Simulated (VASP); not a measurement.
The system is MgCdTe2.

```
Mg Cd Te
1.0
     4.61362    0.00000    0.00000
     0.00000    4.61362    0.00000
     0.00000    0.00000    6.49047
Mg Cd Te
1 1 2
Direct
  0.50000 0.50000 0.50000
  0.00000 0.00000 0.00000
  0.00000 0.50000 0.25545
  0.50000 0.00000 0.74455
```

The cell comes from a database or a generator and needn't be the stable form of this composition.

```yaml
Program: VASP 6.6.1
Task: relaxation of cell and atoms
Functional: PBE
Potentials_or_basis: VASP PAW PBE potentials, release 64 (Mg, Cd, Te)
Cutoff: 600 eV
k_mesh: 6 × 6 × 4
Occupations: gaussian, width 0.02 eV
Spin: no spin polarisation
```

At the start: pressure 0.9 GPa; volume 34.54 Å³/atom.

**Question.** Where does the relaxation end?

**Answer.** Over 7 steps the energy falls by 2.3 meV/atom and the volume is 35.37 Å³/atom (+2.4 %); space group P-4m2 (No. 115, to 0.05 Å).

Step by step:
```csv
step,energy change (eV),largest force (eV/Å),pressure (GPa),volume (Å³)
1,0.0000,0.0585,0.87,138.15
2,-0.0088,0.0218,-0.12,141.95
3,-0.0090,0.0261,0.01,141.46
4,-0.0090,0.0254,-0.03,141.53
5,-0.0090,0.0169,-0.02,141.52
6,-0.0091,0.0003,-0.02,141.49
7,-0.0091,0.0007,-0.01,141.49
```

Final structure:
```yaml
crystal:
  lattice:
    - [4.65083, 0.00000, 0.00000]
    - [0.00000, 4.65083, 0.00000]
    - [0.00000, 0.00000, 6.54137]
  atoms:
    - { symbol: Mg, position: [0.50000, 0.50000, 0.50000] }
    - { symbol: Cd, position: [0.00000, 0.00000, 0.00000] }
    - { symbol: Te, position: [0.00000, 0.50000, 0.25645] }
    - { symbol: Te, position: [0.50000, 0.00000, 0.74355] }
```

The PBE cell relaxation behind this (4 atoms in its input) needed 3.7 min (wall time) on one MPI rank of Intel Xeon Platinum 8559C (Emerald Rapids). Launch command: `mpirun -np 1 vasp_std > vasp.out`. The host was shared, so the time is rough.
